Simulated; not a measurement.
(010) slab cut from the bulk of TiAl2, Cmmm (No. 65); the slab's formula is Ti2Al3:

```yaml
crystal:
  lattice:
    - [3.90067, 0.00000, 0.00000]
    - [0.00000, 3.97242, 0.00000]
    - [0.00000, 0.00000, 23.28685]
  atoms:
    - { symbol: Ti, position: [0.50000, 0.00000, 0.32207] }
    - { symbol: Al, position: [0.00000, 0.50000, 0.33071] }
    - { symbol: Al, position: [0.50000, 0.50000, 0.41051] }
    - { symbol: Ti, position: [0.00000, 0.00000, 0.41915] }
    - { symbol: Al, position: [0.50000, 0.00000, 0.50000] }
    - { symbol: Al, position: [0.00000, 0.50000, 0.50000] }
    - { symbol: Ti, position: [0.00000, 0.00000, 0.58085] }
    - { symbol: Al, position: [0.50000, 0.50000, 0.58949] }
    - { symbol: Al, position: [0.00000, 0.50000, 0.66929] }
    - { symbol: Ti, position: [0.50000, 0.00000, 0.67793] }
```

All numbers below come from DFT PBEsol, scalar-relativistic, plane waves, PAW. Settings: cutoff 420 eV, Γ-centred mesh 9×9×1 on the computed 10-atom cell, Gaussian smearing of 0.10 eV; no spin polarisation. A dipole correction removes the field between periodic images along c.

Q: What forces act on the atoms?

A:
| atom | Fx (eV/Å) | Fy (eV/Å) | Fz (eV/Å) |
| --- | --- | --- | --- |
| Ti1 | 0.000 | 0.000 | 0.767 |
| Al2 | 0.000 | 0.000 | -0.247 |
| Al3 | 0.000 | 0.000 | -0.305 |
| Ti4 | 0.000 | 0.000 | -0.481 |
| Al5 | 0.000 | 0.000 | 0.000 |
| Al6 | 0.000 | 0.000 | 0.000 |
| Ti7 | 0.000 | 0.000 | 0.481 |
| Al8 | 0.000 | 0.000 | 0.305 |
| Al9 | 0.000 | 0.000 | 0.247 |
| Ti10 | 0.000 | 0.000 | -0.767 |

Cost: 1 run of about 0.88 core-minutes, on Intel Xeon Processor @ 2.70GHz (shared hosts).